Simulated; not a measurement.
**Trial structures of HfCl4: starts and ends**

Theory: DFT PBE, scalar-relativistic, plane waves, PAW. Settings: cutoff 420 eV, Γ-centred meshes spaced at most about 0.3 Å⁻¹, and about 0.25 Å⁻¹ or finer for metals (2π included), Gaussian smearing. No spin polarisation in the final relaxations.

Each guess was relaxed in cell and atoms at zero pressure, within the symmetry of its start. These are static total energies at zero pressure. Coordination counts Cl atoms around Hf (those within 1.25 times the shortest such distance or 1.15 times the sum of covalent radii).

| guess | made from | start group | V start (Å³/atom) | end group | V end (Å³/atom) | coordination at the end | gap on mesh (eV) | E over the lowest end (meV/atom) |
| --- | --- | --- | --- | --- | --- | --- | --- | --- |
| 1 | a cell as deposited in COD | P2/c | 27.4 | P2/c | 35.4 | Hf 6 | 4.19 | 0 |
| 2 | random cell | Im-3m | 27.2 | Im-3m | 23.4 | Hf 8 | 0.32 | 652 |
| 3 | random cell | P6mm | 27.7 | P6/mmm | 27.6 | Hf 12 | 0 | 1482 |
| 4 | random cell | Fmmm | 26.1 | ? | ? | ? | ? | ? |

Guess 4 as it starts:

```
Hf Cl
1.0
     0.00000    4.76177    5.32707
     2.57114    0.00000    5.32707
     2.57114    4.76177    0.00000
Hf Cl
1 4
Cartesian
  0.0000 0.0000 0.0000
  1.5336 4.7618 3.9764
  3.6087 4.7618 3.9764
  1.5336 4.7618 6.6777
  3.6087 4.7618 6.6777
```

**Question.** Fill in the missing row: what does this guess relax into, and where does it rank?

**Answer.** It ends in space group Fmmm (No. 69), with a = 7.360 Å, b = 7.627 Å, c = 14.861 Å, 41.7 Å³/atom and a gap of 1.79 eV. It lies 0.48 eV/atom over the lowest end, above guess 1 and below guess 2. Counting Cl atoms around Hf, this end has Hf 4 and the lowest (guess 1) has Hf 6.

Space group Fmmm (No. 69). a = 7.360 Å, b = 7.627 Å, c = 14.861 Å, α = 90.00°, β = 90.00°, γ = 90.00°
| atom | site | symmetry | x | y | z |
| --- | --- | --- | --- | --- | --- |
| Hf | 4a | mmm | 0.0000 | 0.0000 | 0.0000 |
| Cl | 16n | .m. | 0.7283 | 0.0000 | 0.3876 |

The zero of energy is the elements' standard structures at the same level (Cl₂ as a molecule); no fitted shifts are applied.

**Question.** Is the lowest end bound against the elements?

**Answer.** Yes: its formation energy is −1.875 eV/atom. It lies below the elements, which doesn't yet make it stable against other compounds or structures.

No dispersion correction is applied, so the spacing and binding between layers, chains or molecules are poorly described (P2/c, Fmmm, P6/mmm), and this can change margins and order among such cells. Spin–orbit coupling, which can matter for Hf, is left out. Kohn–Sham gaps at this level usually fall short of measured ones. Cells relaxed within their symmetry can be saddle points. Some candidate types were left out of the draw beforehand, so a known form may be missing.

Run times: 4 of the runs behind this (PBE cell relaxation; inputs of 5 to 10 atoms) needed 13 s to 1.8 min of wall time each, on one thread of Intel Xeon Platinum 8488C (Sapphire Rapids). Launch command: `dft run input.yaml --threads 1 --pin off --max-ram 2560MiB --backend cpu --events-out ev --progress --plain --runs-dir out`. The hosts were shared with other jobs. The program was a development build.
